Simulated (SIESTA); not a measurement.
SiO2:

```
CELL_PARAMETERS angstrom
3.97557 2.29530 2.61654
-3.97557 2.29530 2.61654
0.00000 -4.59060 2.61654
ATOMIC_POSITIONS crystal
Si 0.28433 0.50000 0.71567
Si 0.50000 0.71567 0.28433
Si 0.71567 0.28433 0.50000
O 0.33352 0.66648 0.00000
O 0.66648 0.00000 0.33352
O 0.00000 0.33352 0.66648
O 0.69051 0.50000 0.30949
O 0.50000 0.30949 0.69051
O 0.30949 0.69051 0.50000
```

The cell comes from a database or a generator and needn't be the stable form of this composition.

- Program: SIESTA 5.4.2
- Task: relaxation of cell and atoms
- Functional: PBE
- Potentials or basis: PseudoDojo 0.5 standard (PBE files)
- Basis: DZP (energy shift 0.003 Ry)
- Grid cutoff: 800 Ry
- Energy shift: 0.003 Ry
- k mesh: 4 × 4 × 4
- Occupations: fermi-dirac, width 0.05 eV
- Spin: no spin polarisation

At the start: pressure 6.3 GPa; volume 15.92 Å³/atom.

How do energy, volume and symmetry change on relaxing?

Over 13 steps the energy falls by 17.6 meV/atom and the volume is 16.26 Å³/atom (+2.2 %); space group R32 (No. 155, to 0.05 Å).

Step by step:
```tsv
step	energy change (eV)	largest force (eV/Å)	pressure (GPa)	volume (Å³)
1	0.0000	0.9080	6.33	143.26
2	-0.0665	0.6518	4.98	143.69
3	-0.1442	0.1890	1.37	144.93
4	-0.1478	0.1485	0.99	145.12
5	-0.1539	0.1578	0.31	145.57
6	-0.1564	0.0873	0.09	145.81
7	-0.1572	0.0330	0.12	145.90
8	-0.1574	0.0240	0.18	145.90
9	-0.1575	0.0221	0.21	145.92
10	-0.1577	0.0453	0.23	146.00
11	-0.1580	0.0510	0.17	146.15
12	-0.1581	0.0285	0.06	146.31
13	-0.1582	0.0070	0.00	146.35
```

Final structure:
```cif
data_structure
_symmetry_space_group_name_H-M 'P 1'
_symmetry_Int_Tables_number 1
_cell_length_a 5.3199
_cell_length_b 5.3199
_cell_length_c 5.3199
_cell_angle_alpha 97.469
_cell_angle_beta 97.469
_cell_angle_gamma 97.469
_cell_volume 146.35
loop_
_atom_site_label
_atom_site_type_symbol
_atom_site_fract_x
_atom_site_fract_y
_atom_site_fract_z
_atom_site_occupancy
Si1 Si 0.28414 0.50000 0.71586 1
Si2 Si 0.50000 0.71586 0.28414 1
Si3 Si 0.71586 0.28414 0.50000 1
O1 O 0.32730 0.67270 0.00000 1
O2 O 0.67270 0.00000 0.32730 1
O3 O 0.00000 0.32730 0.67270 1
O4 O 0.69495 0.50000 0.30505 1
O5 O 0.50000 0.30505 0.69495 1
O6 O 0.30505 0.69495 0.50000 1
```

Caveat: the basis of atomic orbitals isn't converged, which shifts pressures, moduli and gaps.

The PBE cell relaxation behind this (9 atoms in its input) took 12 min on one thread of Arm Neoverse V2. The host was shared with other jobs, which can slow a run.
